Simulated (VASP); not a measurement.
## MnB2 under changes of volume

One of the cells (8.086 Å³/atom); the others are scaled copies at fixed shape and fractional positions:

```xyz
3
Lattice="3.0269 0.0000 0.0000 -1.5135 2.6214 0.0000 0.0000 0.0000 3.0571" Properties=species:S:1:pos:R:3 pbc="T T T"
Mn    0.0000    0.0000    0.0000
B     1.5135    0.8738    1.5286
B     0.0000    1.7476    1.5286
```

```yaml
Program: VASP 6.6.1
Functional: PBE
Potentials_or_basis: VASP PAW PBE potentials, release 64 (Mn_pv, B)
Cutoff: 520 eV
k_mesh: 10 × 10 × 9
Occupations: fermi-dirac, width 0.05 eV
Spin: collinear spin, ferromagnetic start
Starting_moments: "[4.0, 0.0, 0.0] μB"
```

```tsv
volume (Å³/atom)	energy over the lowest point (meV/atom)	pressure (GPa)	moment (μB per cell)
7.452	?	?	?
7.610	0.00	-0.6	1.85
7.769	3.19	-5.8	1.88
8.086	23.89	-14.6	1.96
8.244	40.30	-18.2	2.02
8.403	59.98	-21.1	2.10
```

Question: What does the run at 7.452 Å³/atom give?

Answer: Energy over the lowest point 2.29 meV/atom; pressure 5.2 GPa; moment 1.82 μB per cell.

Worked out: A Birch-Murnaghan fit of order 3 (a polynomial in V^(-2/3)) to the other rows has its minimum at 7.60 Å³/atom, just outside them, with B0 = V·E''(V) = 282 GPa and B' = 5.6 at fixed shape and positions, which overstates the stiffness. It gives 2.62 meV/atom at 7.452 Å³/atom, against the run's 2.29, and -dE/dV = 5.8 GPa, against 5.2. A parabola through the other rows of the moment, of slope 0.0239 μB per Å³/atom there, extrapolates to 1.84 μB, against the run's 1.82.

Energies are extrapolated to zero smearing.

Caveats: a cell with one magnetic atom can't hold antiferromagnetic order, which such compounds often take.

Run times: 6 timed runs behind this (PBE equation of state; inputs of 3 atoms) took 34 to 39 s of wall time each (median 36 s), on one MPI rank of AMD EPYC 9R45 (Zen 5). Launch command: `mpirun -np 1 vasp_std > vasp.out`. The hosts were shared with other jobs.
